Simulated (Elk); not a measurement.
Compton profiles of LiCl (Fm-3m)

```
Li Cl
1.0
     0.00000    2.56477    2.56477
     2.56477    0.00000    2.56477
     2.56477    2.56477    0.00000
Li Cl
1 1
Direct
  0.00000 0.00000 0.00000
  0.50000 0.50000 0.50000
```

Unless marked otherwise, the numbers come from LDA, all-electron APW+lo in Elk 11.2.3 with local patches, scalar-relativistic. k mesh 10×10×10, Fermi-Dirac smearing of 0.027 eV, RKmax 7.5. Cell and positions are as listed in the database, not relaxed.

The momentum density of the 10 electrons in bands (cores left out) is summed up to 8 bohr⁻¹ and integrated over planes: J(p) = ∬ ρ(p) d²p⊥, in electrons a cell per bohr⁻¹, impulse approximation, no correlation correction.

Q: What are the directional profiles (Cartesian directions)?

A: 

```tsv
p (bohr⁻¹)	J[100]	J[110]	J[111]
0.00	5.108	5.121	5.133
0.25	4.869	4.923	4.908
0.50	4.151	4.109	4.181
0.75	3.044	3.041	2.976
1.00	1.822	1.776	1.753
1.25	0.980	0.967	1.007
1.50	0.592	0.620	0.630
1.75	0.400	0.429	0.411
2.00	0.290	0.281	0.281
2.25	0.213	0.202	0.204
2.50	0.158	0.157	0.156
2.75	0.125	0.125	0.124
3.00	0.101	0.099	0.100
3.25	0.081	0.082	0.083
3.50	0.066	0.070	0.068
3.75	0.056	0.057	0.057
4.00	0.049	0.046	0.047
```

Q: How many electrons have |p| along the first direction under 4 bohr⁻¹, and how large is the anisotropy?

A: Twice the area under J[100] is 9.76 (the cutoff trims the planes, and the coarse grid in p adds an error of a per cent or so) of 10; the rest lies at higher momentum, in the tails that orthogonality to the cores and any tightly bound shells give, or beyond the cutoff. Against J[100], the largest difference is J[111] − J[100] near p = 1.00, -0.069, or -1.4 % of J(0).

Known limits: an audit marked the listed cell as up to 0.3 per cent off later refinements; this read-out of Elk was held against a second program or published values on a few crystals only.

Time and hardware: the Elk run behind this (2 atoms in its input, one SCF iteration) took 2.2 min on one thread of AMD EPYC 7R43 (Zen 3). Command: `OMP_NUM_THREADS=1 elk`. The host was shared, so the time is rough.
